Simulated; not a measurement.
The system is PtRh.

```
Pt Rh
1.0
     1.37026    0.79112    4.47624
    -1.37026    0.79112    4.47624
     0.00000   -1.58224    4.47624
Pt Rh
1 1
Cartesian
  0.0000 0.0000 0.0000
  0.0000 0.0000 6.7144
```

The cell comes from a database or a generator and needn't be the stable form of this composition.

Base run:

```yaml
Program: an electronic-structure code
Functional: LDA
Potentials_or_basis: all-electron LAPW, scalar-relativistic
Cutoff: 278 eV (chosen from the basis error)
Basis_error_allowed: 0.001 eV/atom
k_mesh: 11 × 11 × 11
Occupations: fermi-dirac, width 0.05 eV
Spin: no spin polarisation
```

Its results: pressure -11.0 GPa.

Q: The run is repeated on the same cell with these changes: functional from LDA to PBEsol. What comes out?

A: Pressure -5.4 GPa.

PBEsol binds less tightly than LDA, so the same cell stands under more pressure.

Time and hardware: of two timed runs behind this (inputs of 2 atoms), the shorter took 2.1 min of wall time and the longer 2.2 min, on one thread of Intel Xeon at 2.5 GHz (Skylake/Cascade Lake). The hosts were shared, so the times are rough. The program was a development build.
